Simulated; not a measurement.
# Which magnetic order does MnAu (P4/mmm) prefer in this cell?

The geometry is a structure from the Materials Project, repeated to hold the magnetic orders, held fixed and not relaxed.

The runs share PBE, 7×9×7 k mesh, Fermi–Dirac smearing of 0.03 eV. PAW means the program on its default frozen-core files; LAPW is all-electron LAPW. Site moments are integrated in spheres about the atoms, whose radii differ between the methods.

The first input and its command:

```yaml
crystal:
  lattice:
    - [0.0, 3.188725, 3.309863]
    - [3.188725, 0.0, 0.0]
    - [0.0, 3.188725, -3.309863]
  atoms:
    - { symbol: Mn, position: [0.5, 0.5, 0.0], spin: 4.0 }
    - { symbol: Mn, position: [0.0, 0.5, 0.5], spin: 4.0 }
    - { symbol: Au, position: [0.0, 0.0, 0.0] }
    - { symbol: Au, position: [0.5, 0.0, 0.5] }
magnetization:
  spin_polarized: true
kpoints:
  mp_grid: { grid: [7, 9, 7] }
scf:
  occupations: { method: fermi_dirac, width: 0.03 }
  lower_state_search: "off"
hamiltonian:
  xc: pbe
  pseudopotentials: { kind: paw }
output:
  forces: true
  stress: true
  eigenvalues: true
  populations: true
```

Command: `dft run input.yaml --threads 2 --pin off --max-ram 6144MiB --backend cpu --events-out ev --progress --plain --runs-dir out`

The input for «start Mn1↑ Mn2↓» by LAPW differs from it in these lines, output keys apart:

```diff
-    - { symbol: Mn, position: [0.0, 0.5, 0.5], spin: 4.0 }
+    - { symbol: Mn, position: [0.0, 0.5, 0.5], spin: -4.0 }
-  pseudopotentials: { kind: paw }
+  pseudopotentials: { kind: all_electron, lapw: { basis_error: 0.001 } }
```

Energies count from the run that starts all moments parallel. Patterns list the atoms that start with 0.5 μB or more.

```csv
start,ΔF PAW (meV/atom),ΔF LAPW (meV/atom),"largest moment, PAW (μB)","M, PAW (μB/cell)","order at the end, PAW","P, PAW (GPa)"
"Mn1↑, Mn2↑",0.0,0.0,3.96,8.29,kept,-1.5
"Mn1↑, Mn2↓",+42.0,+42.1,3.95,0.00,kept,-1.8
no spin polarisation,?,–,0.00,0.00,–,-19.4
```

Question: Fill in "ΔF PAW (meV/atom)" for the row "no spin polarisation".

Answer: +820.6.

Question: Map the PAW energies of the orders that kept their pattern on E = −Σ J s_i s_j over ordered pairs, with couplings only between Mn atoms 3.19 Å apart. What J follows?

Answer: Per Mn atom, ΔE = Σ J·(n_parallel state − n_order), where n is the mean of Σ s_i s_j over a shell: Mn1↑, Mn2↓ has ΔE = +84.1 meV and Δn = 4.0. This gives J(3.19 Å) = +21.02 meV, which fits exactly since there are as many orders as couplings. All other shells are lumped into these numbers, so they are effective couplings.

The lowest of these ends as follows. Site moments (μB): Mn1 3.96, Mn2 3.96, Au3 0.09, Au4 0.09. Cell moment 8.29 μB. Orders of other supercells weren't tried and can lie lower.

The runs typed with the search for lower states off end where their start leads. Spin–orbit coupling is left out although heavy atoms are present. None of this fixes the real material's magnetic order: only patterns that fit the cell were computed, at zero temperature, with a functional that can overstate moments.

Time and hardware: 5 timed runs behind this (inputs of 4 atoms) needed 5.7 s to 2.5 min of wall time each (median 21 s), on 2 threads of Arm Neoverse V1. The hosts were shared, so the times are rough. The program was a development build.
